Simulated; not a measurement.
Input and command of a calculation (plane waves; scalar-relativistic PAW potentials unless the input names others):

```yaml
crystal:
  lattice:
    - [2.6744670054, 0.0, 0.0]
    - [-1.3372335027, 2.3161563683, 0.0]
    - [0.0, 0.0, 4.7190016788]
  atoms:
    - { symbol: Si, position: [0.0, 0.0, 0.0] }
    - { symbol: O, position: [0.3333333333, 0.6666666667, 0.1910887403] }
    - { symbol: O, position: [0.6666666667, 0.3333333333, 0.8089112597] }
basis:
  ecutwfc: 500
kpoints:
  mp_grid: { grid: [12, 12, 6] }
hamiltonian:
  xc: r2scan
scf:
  occupations: { method: fixed }
  max_iter: 60
output:
  forces: true
  eigenvalues: true
  stress: true
relax:
  adjacent_minimum: "off"
  f_tol: 0.01
  max_steps: 60
  cell: { stress_tol: 0.1 }
```

```bash
dft run input.yaml --threads 1 --pin off --max-ram 2560MiB --backend cpu --events-out ev --progress --plain --runs-dir out
```

Abridged log:
```
Basis set: ecut = 500 eV, 725 PW (Γ), exchange–correlation on 80×80×144 points (64 copies of the dense FFT grid, shifted against one another)
Bands: 12, of which v1, the nominal top of the filled ones, is band 8 counted from 1 (7 counted from 0)
Symmetry: 12 space group operations
k-points: 100 of 864
SCF iter   1: F=—  HF=-1778.955692 eV  |F-HF|=—  |Δ(HF+E_count)|=         —  Δρ=8.97e-3  dr2=3.32e-2  dr2_τ=2.60e-1  ethr=1.77e-3  ⟨swp⟩=5.5  Hψ=7383  notcnv=0  defer=198
SCF iter   2: F=—  HF=-1779.101628 eV  |F-HF|=—  |Δ(HF+E_count)|=   1.46e-1  Δρ=5.39e-3  dr2=3.11e-3  dr2_τ=7.92e-4  ethr=2.07e-4  ⟨swp⟩=3.0  Hψ=3170  notcnv=0  defer=198
SCF iter   3: F=—  HF=-1779.101805 eV  |F-HF|=—  |Δ(HF+E_count)|=   1.77e-4  Δρ=1.94e-3  dr2=5.10e-4  dr2_τ=5.36e-5  ethr=1.95e-5  ⟨swp⟩=2.9  Hψ=2167  notcnv=0  defer=200
SCF iter   4: F=—  HF=-1779.101787 eV  |F-HF|=—  |Δ(HF+E_count)|=   1.77e-5  Δρ=4.81e-4  dr2=4.15e-5  dr2_τ=6.40e-6  ethr=3.19e-6  ⟨swp⟩=2.5  Hψ=2082  notcnv=0  defer=200
SCF iter   5: F=—  HF=-1779.101776 eV  |F-HF|=—  |Δ(HF+E_count)|=   1.17e-5  Δρ=9.29e-5  dr2=8.31e-7  dr2_τ=1.37e-7  ethr=2.59e-7  ⟨swp⟩=2.2  Hψ=1850  notcnv=0  defer=170
SCF iter   6: F=—  HF=-1779.101776 eV  |F-HF|=—  |Δ(HF+E_count)|=   5.09e-7  Δρ=2.39e-5  dr2=1.32e-7  dr2_τ=8.61e-9  ethr=6.25e-10  ⟨swp⟩=9.5  Hψ=8455  notcnv=0
SCF iter   7: F=-1779.101776 eV  HF=-1779.101776 eV  |F-HF|=4.22e-10  |Δ(HF+E_count)|=   1.20e-8  Δρ=3.62e-6  dr2=1.93e-9  dr2_τ=1.50e-10  ethr=6.25e-10  ⟨swp⟩=5.0  Hψ=4562  notcnv=0
SCF 1 converged in 7 iterations: F = -1779.101776 eV  dr2 = 1.93e-9
relax step   1: F+E_penalty+E_count = -1779.10177608 eV  Δ(F+E_penalty+E_count) = +0.000e0 eV  max|allowed force component| = 6.219e-3 eV/Å  Δτ_max = 0.0000 Å  P = -0.062 GPa  Ω = 29.232 Å³  (7 SCF iters, dr2 threshold 1.00e-7 eV, accepted)
Crystal: 3 atoms, lattice volume = 29.449 Å³
Initial density: handed on by an earlier stage of this run
Initial wavefunctions: those handed on with the density
SCF iter   1: F=—  HF=-1779.099810 eV  |F-HF|=—  |Δ(HF+E_count)|=         —  Δρ=1.45e-3  dr2=2.00e-4  dr2_τ=5.00e-3  ethr=1.57e-6  ⟨swp⟩=3.0  Hψ=7713  notcnv=0  defer=200
   ...
SCF iter   2: F=—  HF=-1779.102240 eV  |F-HF|=—  |Δ(HF+E_count)|=   8.29e-5  Δρ=2.00e-4  dr2=2.86e-6  dr2_τ=6.97e-7  ethr=8.50e-8  ⟨swp⟩=2.0  Hψ=2200  notcnv=0  defer=200
SCF iter   3: F=—  HF=-1779.102241 eV  |F-HF|=—  |Δ(HF+E_count)|=   1.28e-6  Δρ=6.56e-5  dr2=4.27e-7  dr2_τ=7.74e-8  ethr=1.79e-8  ⟨swp⟩=2.8  Hψ=1801  notcnv=0  defer=200
SCF iter   4: F=-1779.102241 eV  HF=-1779.102241 eV  |F-HF|=3.46e-9  |Δ(HF+E_count)|=   2.00e-7  Δρ=5.09e-6  dr2=5.80e-9  dr2_τ=5.51e-10  ethr=1.96e-10  ⟨swp⟩=7.9  Hψ=8504  notcnv=0
SCF 4 converged in 4 iterations: F = -1779.102241 eV  dr2 = 5.80e-9
relax step   4: F+E_penalty+E_count = -1779.10224113 eV  Δ(F+E_penalty+E_count) = +1.844e-5 eV  max|allowed force component| = 3.304e-3 eV/Å  Δτ_max = 0.0015 Å  P = +0.039 GPa  Ω = 29.811 Å³  energy of the carried Pulay correction = -3.166e-4 eV  (4 SCF iters, dr2 threshold 3.14e-8 eV, accepted)
Initial wavefunctions: pseudopotential atomic-orbital guess (no wavefunctions were taken with the density)
SCF iter   1: F=—  HF=-1779.102291 eV  |F-HF|=—  |Δ(HF+E_count)|=         —  Δρ=2.43e-4  dr2=4.54e-7  dr2_τ=6.63e-7  ethr=4.78e-7  ⟨swp⟩=3.1  Hψ=10772  notcnv=0  defer=200
SCF iter   2: F=—  HF=-1779.102512 eV  |F-HF|=—  |Δ(HF+E_count)|=   2.22e-4  Δρ=1.21e-4  dr2=1.20e-7  dr2_τ=2.86e-6  ethr=2.84e-9  ⟨swp⟩=2.9  Hψ=2366  notcnv=0  defer=200
SCF iter   3: F=—  HF=-1779.102535 eV  |F-HF|=—  |Δ(HF+E_count)|=   2.24e-5  Δρ=1.21e-5  dr2=2.68e-8  dr2_τ=1.84e-8  ethr=7.48e-10  ⟨swp⟩=2.0  Hψ=2000  notcnv=0  defer=200
SCF iter   4: F=—  HF=-1779.102535 eV  |F-HF|=—  |Δ(HF+E_count)|=   1.30e-7  Δρ=1.46e-6  dr2=4.77e-10  dr2_τ=2.17e-10  ethr=1.67e-10  ⟨swp⟩=2.0  Hψ=1763  notcnv=0  defer=200
SCF iter   5: F=-1779.102535 eV  HF=-1779.102535 eV  |F-HF|=3.15e-10  |Δ(HF+E_count)|=   2.10e-9  Δρ=6.44e-7  dr2=5.45e-11  dr2_τ=3.23e-11  ethr=1.00e-12  ⟨swp⟩=10.6  Hψ=8248  notcnv=0
SCF 5 converged in 5 iterations: F = -1779.102535 eV  dr2 = 5.45e-11
SCF converged after 5 iterations
Free energy (F): -1779.102535 eV
Harris-Foulkes:  -1779.102535 eV  (|F-HF|=3.15e-10)
Internal energy: -1779.102535 eV  (E = F + TS)
E sigma→0 (E₀):  -1779.102535 eV
Fermi energy:    4.941871 eV
--- Forces (eV/Å), atoms counted from 1 ---
  atom   1  Si     0.00000000     0.00000000     0.00000000
  atom   2  O      0.00000000     0.00000000     0.00286125
  atom   3  O      0.00000000     0.00000000    -0.00286125
--- Stress (GPa, compression-positive) ---
        0.025169       0.000000       0.000000
        0.000000       0.025169       0.000000
        0.000000       0.000000       0.023115
  P = ⅓ Tr σ = 0.0245 GPa (0.245 kbar)
--- Relaxed structure (4 steps of the walk, 4 accepted, 1 SCFs on fresh bases) ---
  F+E_penalty+E_count = -1779.10253479 eV   max|allowed force component| = 2.861e-3 eV/Å   (the final SCF, on the basis selected at the relaxed cell)
  cell:  # Å, volume = 29.8112 Å³
    - [2.67303143, 0.0, 0.0]
    - [-1.33651571, 2.31491312, 0.0]
    - [0.0, 0.0, 4.81770500]
  atoms:
    - { symbol: Si, position: [0.0, 0.0, 0.0] }
    - { symbol: O, position: [0.33333333, 0.66666666, 0.18728001] }
    - { symbol: O, position: [0.66666666, 0.33333333, 0.81271998] }
```

One setting here is unusual or wrong in general: fixed occupations typed without regard to the gap (scf.occupations: {"method": "gaussian", "width": 0.02} → {"method": "fixed"}). For this cell it did little harm to the result: the run converged in 25 SCF iterations over all its steps (reference: 25) with an energy at zero smearing within 0.01 meV/atom of the reference's, a relaxed volume of 9.94 Å³/atom, pressure 0.02 GPa, largest force 0.003 eV/Å, gap on the mesh 7.35 eV. A reference run from the same start on usual settings converged, and the end of its own relaxation has a relaxed volume of 9.94 Å³/atom, pressure 0.02 GPa, largest force 0.003 eV/Å, gap on the mesh 7.35 eV.

Time: 22 s on 1 thread of Intel(R) Xeon(R) Processor @ 2.70GHz (shared host), peak memory 0.42 GiB.